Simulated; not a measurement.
Computed with an electronic-structure code, not measured. Plane-wave DFT: an element X is put into a periodic supercell of the crystal below and the atoms relax. X is one of the candidates, and is told by the neutral defect's formation energy over the elements (uncorrected), its moments where the run had spin, and its relaxed neighbours, eight at most.

```
cell
1.0
     0.0000    3.5152    3.5152
     3.5152    0.0000    3.5152
     3.5152    3.5152    0.0000
Gd Mg Ni
1 1 4
Direct
  0.0000 0.0000 0.0000
  0.2500 0.2500 0.2500
  0.6238 0.1287 0.6238
  0.6238 0.6238 0.1287
  0.6238 0.6238 0.6238
  0.1287 0.6238 0.6238
```

| quantity | value |
| --- | --- |
| host atoms in supercell | 24 |
| functional | PBE |
| wave cutoff | 420 eV |
| k mesh | 3, 3, 3 |
| k shift | 0, 0, 0 mesh steps |
| gaussian smearing | 0.05 eV |
| start displacement | 0.05 angstrom |
| electrons started on | no chosen atoms |
| candidate elements | Cl, Ca, Br, Sr, Y, Pb |
| found formation energy | -0.319 eV |
| found moment change of cell | 1.68 muB |
| found absolute moment of cell | 29.1 muB |
| found largest move from host sites | 0.07 angstrom |
| found added atom moment | 0.02 muB |

| supercell vector | supercell times a (host cell vectors) | supercell times b (host cell vectors) | supercell times c (host cell vectors) |
| --- | --- | --- | --- |
| A | -1 | 1 | 1 |
| B | -1 | 1 | -1 |
| C | -1 | -1 | 1 |

| change element | change kind | change place a (host cell vectors) | change place b (host cell vectors) | change place c (host cell vectors) |
| --- | --- | --- | --- | --- |
| X | on Mg | -0.75 | 0.25 | 0.25 |

```tsv
found neighbour element	found neighbour distance (angstrom)
Ni	2.933
Ni	2.933
Ni	2.933
Ni	2.933
Ni	2.933
Ni	2.933
Ni	2.934
Ni	2.934
```

**Question.** Which element is X?

**Answer.** Y.

Caveats: Gd without a U keeps its half-filled shell, but its 4f levels lie too near the Fermi level; open f or d shells may hold a state above the lowest; one random start near the defect, so other minima are possible; the supercell is small.

Wall-clock times: PBE cell relaxation (6 atoms), 29 s; PBE single point (24 atoms), 33 s; PBE relaxation (24 atoms), 6.8 min. They ran on 8 threads of Arm Neoverse V2. Launch command: `dft run input.yaml --threads 8 --pin off --max-ram 14336MiB --backend cpu --events-out ev --progress --plain --runs-dir out`. Each time covers all that its run computed. The machines were shared, so the times are rough. The program was a development build.
